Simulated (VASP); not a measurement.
# Ir3Se8 (R-3) in VASP: further runs, part 2 of 2

VASP 6.6.1.

**3. Single point, PBEsol**

Input file run.py:

```python
from ase.calculators.vasp import Vasp
from ase.dft.bandgap import bandgap
from ase.io import read

atoms = read('Ir3Se8.cif')
calc = Vasp(
    directory='calc',
    xc='pbesol',
    pp='PBE',
    setups='minimal',
    prec='Accurate',
    encut=500,
    ediff=1e-07,
    ismear=0,
    sigma=0.02,
    lreal=False,
    lasph=True,
    nelm=100,
    algo='Normal',
    isif=2,
    lwave=False,
    lcharg=True,
    lelf=True,
    lvhar=True,
    kpts=[5, 5, 5],
    gamma=True,
)
atoms.calc = calc

print('energy (eV):', atoms.get_potential_energy())
print('free energy (eV):', atoms.get_potential_energy(force_consistent=True))
print('forces (eV/A):')
print(atoms.get_forces())
print('stress (eV/A^3, Voigt):', atoms.get_stress())
print('Fermi level (eV):', calc.get_fermi_level())
gap, top, bottom = bandgap(calc)
print('band gap (eV):', gap, 'from (spin, k, band)', top, 'to', bottom)
```

Input file Ir3Se8.cif:

```cif
data_Ir3Se8
_cell_length_a 6.02328012
_cell_length_b 6.02328012
_cell_length_c 6.02328012
_cell_angle_alpha 90.25744135
_cell_angle_beta 90.25744135
_cell_angle_gamma 90.25744135
_space_group_name_H-M_alt 'P1'
_space_group_name_Hall 'P 1'
_space_group_IT_number 1
loop_
_space_group_symop_operation_xyz
'x,y,z'
loop_
_atom_site_label
_atom_site_type_symbol
_atom_site_symmetry_multiplicity
_atom_site_Wyckoff_symbol
_atom_site_fract_x
_atom_site_fract_y
_atom_site_fract_z
_atom_site_occupancy
Ir1 Ir 1 a 0.5000000000 0.5000000000 0.0000000000 1
Ir2 Ir 1 a 0.0000000000 0.5000000000 0.5000000000 1
Ir3 Ir 1 a 0.5000000000 0.0000000000 0.5000000000 1
Se1 Se 1 a 0.6158023100 0.8838843600 0.1202794800 1
Se2 Se 1 a 0.8838843600 0.1202794800 0.6158023100 1
Se3 Se 1 a 0.1202794800 0.6158023100 0.8838843600 1
Se4 Se 1 a 0.6261481400 0.6261481400 0.6261481400 1
Se5 Se 1 a 0.3738518600 0.3738518600 0.3738518600 1
Se6 Se 1 a 0.8797205200 0.3841976900 0.1161156400 1
Se7 Se 1 a 0.1161156400 0.8797205200 0.3841976900 1
Se8 Se 1 a 0.3841976900 0.1161156400 0.8797205200 1
```

Potentials or basis: VASP PAW PBE potentials, release 64 (Ir, Se).

Run with:

```console
> python run.py
```

Output:

```text
energy (eV): -63.87706172
free energy (eV): -63.87749516
forces (eV/A):
[[ 0.         -0.         -0.        ]
 [ 0.         -0.         -0.        ]
 [ 0.         -0.         -0.        ]
 [ 0.12532776 -0.13250922  0.13365027]
 [-0.133071    0.13308594  0.12533306]
 [ 0.1336825   0.12592969 -0.13190464]
 [-0.02376359 -0.02387061 -0.02397859]
 [ 0.02376359  0.02387061  0.02397859]
 [-0.1336825  -0.12592969  0.13190464]
 [ 0.133071   -0.13308594 -0.12533306]
 [-0.12532776  0.13250922 -0.13365027]]
stress (eV/A^3, Voigt): [0.01654138 0.01655521 0.01656923 0.001553   0.00154602 0.00153908]
Fermi level (eV): 6.28053001
band gap (eV): 0.0 from (spin, k, band) (None, None, None) to (None, None, None)
```

OUTCAR:

```text
ENCUT = 500.000000
   EDIFF = 1.00e-07
   GGA = PS
   PREC = Accurate
   ISIF = 2
   ISMEAR = 0
   NELM = 100
   LASPH = .TRUE.
   LREAL = .FALSE.

 ion  position               nearest neighbor table
   1  0.500  0.500  0.000-   6 2.49   9 2.49   8 2.50   7 2.50   4 2.51  11 2.51
   2  0.000  0.500  0.500-   5 2.49  10 2.49   8 2.50   7 2.50   9 2.51   6 2.51
   3  0.500  0.000  0.500-   4 2.49  11 2.49   8 2.50   7 2.50  10 2.51   5 2.51
   4  0.616  0.884  0.120-  11 2.45   3 2.49   1 2.51
   5  0.884  0.120  0.616-  10 2.45   2 2.49   3 2.51
   6  0.120  0.616  0.884-   9 2.45   1 2.49   2 2.51
   7  0.626  0.626  0.626-   1 2.50   2 2.50   3 2.50   8 2.62
   8  0.374  0.374  0.374-   1 2.50   2 2.50   3 2.50   7 2.62
   9  0.880  0.384  0.116-   6 2.45   1 2.49   2 2.51
  10  0.116  0.880  0.384-   5 2.45   2 2.49   3 2.51
  11  0.384  0.116  0.880-   4 2.45   3 2.49   1 2.51

  LATTYP: Found a trigonal (rhomboedric) cell.
 ALAT       =     6.0232801200
 COS(alpha) =    -0.0044931841

  Lattice vectors:
[... 206 lines left out ...]
      1     -10.3099      2.00000
      2      -8.7949      2.00000
      3      -8.7406      2.00000
      4      -8.7406      2.00000
      5      -7.5276      2.00000
      6      -6.7817      2.00000
[... 1093 lines left out ...]
     44       7.7597      0.00000
     45       8.2748      0.00000

------------------------ aborting loop because EDIFF is reached ----------------------------------------

  FORCE on cell =-STRESS in cart. coord.  units (eV):
  Direction    XX          YY          ZZ          XY          YZ          ZX
  --------------------------------------------------------------------------------------
  -------------------------------------------------------------------------------------
  Total       -3.6145782     -3.6176004     -3.6206638     -0.3363097     -0.3393525     -0.3378311
  in kB      -26.5022173    -26.5243766    -26.5468373     -2.4658352     -2.4881449     -2.4769900
  external PRESSURE =     -26.5244770 kB  Pullay stress =       0.0000000 kB

 VOLUME and BASIS-vectors are now :
 -----------------------------------------------------------------------------
  energy-cutoff  :      500.00
  volume of cell :      218.52
      direct lattice vectors                 reciprocal lattice vectors
     6.023280120  0.000000000  0.000000000     0.166022496  0.000745977  0.000749352
    -0.027063706  6.023219319  0.000000000     0.000000000  0.166024172  0.000749352
    -0.027063706 -0.027185583  6.023157968     0.000000000  0.000000000  0.166025863

 POSITION                                       TOTAL-FORCE (eV/Angst)
 -----------------------------------------------------------------------------------
      2.99811      3.01161      0.00000         0.000000     -0.000000     -0.000000
     -0.02706      2.99802      3.01158         0.000000     -0.000000     -0.000000
      2.99811     -0.01359      3.01158         0.000000     -0.000000     -0.000000
      3.68197      5.32056      0.72446         0.125328     -0.132509      0.133650
      5.30396      0.70773      3.70907        -0.133071      0.133086      0.125333
      0.68389      3.68508      5.32378         0.133683      0.125930     -0.131905
      3.73757      3.75441      3.77139        -0.023764     -0.023871     -0.023979
      2.23158      2.24163      2.25177         0.023764      0.023871      0.023979
      5.28526      2.31095      0.69938        -0.133683     -0.125930      0.131905
      0.66519      5.28830      2.31408         0.133071     -0.133086     -0.125333
      2.28718      0.67547      5.29870        -0.125328      0.132509     -0.133650
 -----------------------------------------------------------------------------------
    total drift:                                0.000000      0.000000      0.000000

  FREE ENERGIE OF THE ION-ELECTRON SYSTEM (eV)
  ---------------------------------------------------
  free  energy   TOTEN  =       -63.8774951574 eV

  energy  without entropy=      -63.8766282775  energy(sigma->0) =      -63.87706172
```

INCAR:

```text
ENCUT = 500.000000
SIGMA = 0.020000
EDIFF = 1.00e-07
ALGO = Normal
GGA = PS
PREC = Accurate
ISIF = 2
ISMEAR = 0
NELM = 100
LASPH = .TRUE.
LCHARG = .TRUE.
LELF = .TRUE.
LVHAR = .TRUE.
LWAVE = .FALSE.
LREAL = .FALSE.
```

It took 3.7 min on 1 thread of Intel Xeon Platinum 8488C (Sapphire Rapids), shared host; peak memory 0.41 GiB.

What came out:

```
Free energy            : -63.8775 eV
Pressure               : -2.7 GPa
Largest force          : 0.226 eV/Å
Band gap on the k mesh : none (metal or under the smearing width)
```

Forces in eV/Å, atoms in the order of the input:
```
Ir   0.000  0.000  0.000
Ir   0.000  0.000  0.000
Ir   0.000  0.000  0.000
Se   0.125 -0.133  0.134
Se  -0.133  0.133  0.125
Se   0.134  0.126 -0.132
Se  -0.024 -0.024 -0.024
Se   0.024  0.024  0.024
Se  -0.134 -0.126  0.132
Se   0.133 -0.133 -0.125
Se  -0.125  0.133 -0.134
```

Stress tensor (GPa, compression positive):
```
-2.65 -0.25 -0.25
-0.25 -2.65 -0.25
-0.25 -0.25 -2.65
```

Levels at points of the mesh, in eV from the Fermi level:
```tsv
k point	band 35	band 36	band 37	band 38	band 39	band 40
(0.00, 0.00, 0.00)	-2.26	-1.17	-1.17	-0.72	-0.10	1.01
```

Caveat: the PAW data sets were made with another functional, which shifts forces and pressure a little. The run has no spin-orbit coupling, so splittings on Ir are missing.
